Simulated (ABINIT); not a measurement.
SrMoO3:

```
Mo Sr O
1.0
     4.08058    0.00000    0.00000
     0.00000    4.08058    0.00000
     0.00000    0.00000    4.08058
Mo Sr O
1 1 3
Direct
  0.00000 0.00000 0.00000
  0.50000 0.50000 0.50000
  0.00000 0.00000 0.50000
  0.00000 0.50000 0.00000
  0.50000 0.00000 0.00000
```

The cell is a database's computed one.

| Property | Result |
| --- | --- |
| Program | ABINIT 10.8.3 (patched build) |
| Task | single point |
| Functional | PBE |
| Potentials or basis | JTH PAW PBE v2.0 |
| Cutoff | 626 eV |
| k mesh | 7 × 7 × 7 |
| Occupations | fermi-dirac, width 0.05 eV |
| Spin | no spin polarisation |

On this cell: pressure -10.0 GPa; largest force zero by symmetry; band gap on the k mesh none (metal or under the smearing width).

The same run follows on a disturbed copy (atoms moved at random, drawn with an rms of 0.05 Å):

```
CELL_PARAMETERS angstrom
4.08058 0.00000 0.00000
0.00000 4.08058 0.00000
0.00000 0.00000 4.08058
ATOMIC_POSITIONS crystal
Mo 0.00603 0.99460 0.01013
Sr 0.49620 0.49910 0.50389
O 0.00277 0.00254 0.49972
O 0.00532 0.49981 0.99176
O 0.50327 0.99890 0.99640
```

Q: What does the disturbed cell give?

A: The energy (extrapolated to zero smearing) moves by +6.7 meV/atom; pressure -9.8 GPa; largest force 1.037 eV/Å; band gap on the k mesh none (metal or under the smearing width).

Forces on the atoms (eV/Å):
```
Mo  -0.237  0.407 -0.924
Sr   0.053 -0.045  0.095
O    0.071 -0.146  0.214
O    0.019 -0.141  0.353
O    0.093 -0.075  0.262
```

Stress tensor (GPa, compression positive):
```
-9.80  0.00 -0.03
 0.00 -9.68  0.06
-0.03  0.06 -9.81
```

Of two timed runs behind this (PBE single point; inputs of 5 atoms), the shorter needed 72 s of wall time and the longer 9 min, on one thread of Intel Xeon at 2.7 GHz. Launch command: `abinit run.abi > log 2>&1`. The hosts were shared with other jobs.
